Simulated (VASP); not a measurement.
**ZnGeAs2 under changes of volume**

One of the cells (22.436 Å³/atom); the others are scaled copies at fixed shape and fractional positions:

```
As Ge Zn
1.0
    -2.83078    2.83078    5.59973
     2.83078   -2.83078    5.59973
     2.83078    2.83078   -5.59973
As Ge Zn
4 2 2
Cartesian
  4.2462 1.4096 -1.3999
  1.4212 1.4154 6.9997
  -1.4154 1.4212 4.1998
  1.4096 1.4154 1.3999
  2.8308 0.0000 2.7999
  0.0000 0.0000 5.5997
  0.0000 2.8308 2.7999
  0.0000 0.0000 0.0000
```

| Item | Value |
| --- | --- |
| Program | VASP 6.6.1 |
| Functional | PBEsol |
| Potentials or basis | VASP PAW PBE potentials, release 64 (As, Ge_d, Zn) |
| Cutoff | 520 eV |
| k mesh | 6 × 6 × 6 |
| Occupations | gaussian, width 0.02 eV |
| Spin | no spin polarisation |

```csv
volume (Å³/atom),energy over the lowest point (meV/atom),pressure (GPa),gap on the mesh (eV),largest force (eV/Å)
21.539,8.44,3.1,0.41,0.061
21.988,2.06,1.5,0.27,0.035
22.436,0.00,0.0,0.15,0.011
22.885,1.81,-1.3,0.03,0.011
23.334,?,?,?,?
```

Q: What does the run at 23.334 Å³/atom give?

A: Energy over the lowest point 6.97 meV/atom; pressure -2.4 GPa; gap on the mesh 0.08 eV; largest force 0.030 eV/Å.

Worked out: A Birch-Murnaghan fit of order 2 (a polynomial in V^(-2/3)) to the other rows has its minimum at 22.44 Å³/atom with B0 = V·E''(V) = 69 GPa at fixed shape and positions, which overstates the stiffness. It gives 7.15 meV/atom at 23.334 Å³/atom, against the run's 6.97, and -dE/dV = -2.5 GPa, against -2.4.

Energies are extrapolated to zero smearing.

Caveats: the PAW data sets were made with another functional, which shifts forces and pressure a little.

A mesh can miss the band edges. Spin-orbit coupling on As, Ge is left out.

Timing: 5 timed runs behind this (PBEsol equation of state; inputs of 8 atoms) took 79 to 87 s of wall time each (median 81 s), on 4 MPI ranks of Intel Xeon 6975P-C (Granite Rapids). Launch command: `mpirun -np 4 vasp_std > vasp.out`. The hosts were shared with other jobs.
